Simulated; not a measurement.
**Al2Ru: how settings move the results**

One table from this session's results is given with a row withheld; the runs are named, their logs left out.

Method: DFT r2SCAN, scalar-relativistic, plane waves, PAW for the base; runs at other levels say so in their headings and inputs.

2 further runs of the same task are left out: 1 that didn't finish, 1 set aside as unsound or not needed.

### The system as given

It takes space group I4/mmm (No. 139, tetragonal). Conventional cell: a = 3.121 Å, b = 3.121 Å, c = 8.444 Å, α = 90.00°, β = 90.00°, γ = 90.00°. Al (site symmetry 4mm) is surrounded by 5 Ru at 2.58 to 2.88 Å and 5 Al at 2.69 Å. Around Ru (site symmetry 4/mmm) lie 10 Al at 2.58 to 2.88 Å.

Coordinates:

```xyz
3
Lattice="-1.5604 1.5604 4.2218 1.5604 -1.5604 4.2218 1.5604 1.5604 -4.2218" Properties=species:S:1:pos:R:3 pbc="T T T"
Al    0.0000    0.0000    5.5660
Al    0.0000    0.0000    2.8776
Ru    0.0000    0.0000    0.0000
```

The structure comes from the Materials Project (structure only); it is used as listed.

### The base input

input.yaml reads:

```yaml
crystal:
  lattice:
    - [-1.56042162, 1.56042162, 4.22180559]
    - [1.56042162, -1.56042162, 4.22180559]
    - [1.56042162, 1.56042162, -4.22180559]
  atoms:
    - { symbol: Al, position: [0.65920219, 0.65920219, 0.0] }
    - { symbol: Al, position: [0.34079781, 0.34079781, 0.0] }
    - { symbol: Ru, position: [0.0, 0.0, 0.0] }
basis:
  ecutwfc: 500
kpoints:
  mp_grid: { grid: [18, 18, 18] }
hamiltonian:
  xc: r2scan
scf:
  occupations: { method: gaussian, width: 0.1 }
output:
  forces: true
  stress: true
  eigenvalues: true
  populations: true
```

It was run beforehand and gave: -2324.5912 eV/atom at zero smearing, pressure 0.12 GPa, largest force 0.018 eV/Å, no gap on the mesh, in 6 SCF cycles and 20 s.

The first run:

input.yaml reads:

```yaml
crystal:
  lattice:
    - [-1.56042162, 1.56042162, 4.22180559]
    - [1.56042162, -1.56042162, 4.22180559]
    - [1.56042162, 1.56042162, -4.22180559]
  atoms:
    - { symbol: Al, position: [0.65920219, 0.65920219, 0.0] }
    - { symbol: Al, position: [0.34079781, 0.34079781, 0.0] }
    - { symbol: Ru, position: [0.0, 0.0, 0.0] }
basis:
  ecutwfc: 420
kpoints:
  mp_grid: { grid: [18, 18, 18] }
hamiltonian:
  xc: lda
scf:
  occupations: { method: gaussian, width: 0.1 }
output:
  forces: true
  stress: true
  eigenvalues: true
```

Launch:

```bash
$ dft run input.yaml --threads 1 --pin off --max-ram 2560MiB --backend cpu --events-out ev --progress --plain --runs-dir out
```

Among the steps run: Functional set to LDA; Functional: PBE; Functional set to PBEsol.

One of the session's tables, all rows but one given; the rest of the session is left out.

It belongs to the step «What the functional changes». 

```
functional  largest force (eV/Å)
    r2SCAN                 0.018
       LDA                     ?
       PBE                 0.052
    PBEsol                 0.049
```

Q: Estimate the row for LDA from the others.

The run gave: largest force (eV/Å): 0.139. In the column «largest force (eV/Å)» it is the highest.

Wall-clock times with 3 atoms in the input, where recorded: PBE single point, 3.9 s; LDA single point, 3.9 s; PBEsol single point, 4 s; r2SCAN single point (3 runs), 20 to 42 s each; r2SCAN single point with spin-orbit coupling, 81 s. They ran on one thread of AMD EPYC 9R45 (Zen 5) or Intel Xeon 6975P-C (Granite Rapids). This isn't a like-for-like benchmark. The hosts were shared, so the times are rough. The program was a development build.
